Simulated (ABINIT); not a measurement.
The system is HfS2.

```
Hf S
1.0
     3.63966    0.00000    0.00000
    -1.81983    3.15204    0.00000
     0.00000    0.00000    6.05556
Hf S
1 2
Direct
  0.00000 0.00000 0.00000
  0.33333 0.66667 0.23605
  0.66667 0.33333 0.76395
```

The cell is a database's computed one.

Program: ABINIT 10.8.3 (patched build). Alike in all runs: no spin polarisation; cell as given.

Question: Order these runs on this cell by their band gap on the k mesh, lowest first.
A. level r2SCAN; potentials or basis PseudoDojo NC SR PBE v0.5 standard; k mesh 8 × 8 × 5; cutoff (eV) 952; smearing fermi-dirac 0.05 eV
B. level LDA-VWN; potentials or basis PseudoDojo NC SR LDA v0.4.1 standard; k mesh 8 × 8 × 5; cutoff (eV) 789; smearing fermi-dirac 0.05 eV
C. level HSE06; potentials or basis SPMS NC PBE v1.0; k mesh 6 × 6 × 4; cutoff (eV) 490; smearing fixed; most SCF steps 60
D. level PBE; potentials or basis SPMS NC PBE v1.0; k mesh 6 × 6 × 4; cutoff (eV) 490; smearing fixed

Answer: B (1.07 eV), D (1.24 eV), A (1.51 eV), C (2.10 eV).

Caveats: spin-orbit coupling is left out, which moves the levels of the heavy elements; a meta-GGA on potentials with a model core is unreliable (some runs); Libxc's HSE differs a little from that of other programs (some runs).

A k mesh can miss the band edges.

Wall-clock times with 3 atoms in the input: PBE single point, 4 s on 8 MPI ranks; LDA-VWN band structure, 3.7 min on one thread; r2SCAN band structure, 29 min on one thread; HSE06 single point, 44 min on 8 MPI ranks. They ran on Arm Neoverse V1 or Arm Neoverse V2. This isn't a like-for-like benchmark. The hosts were shared with other jobs, which can slow a run.
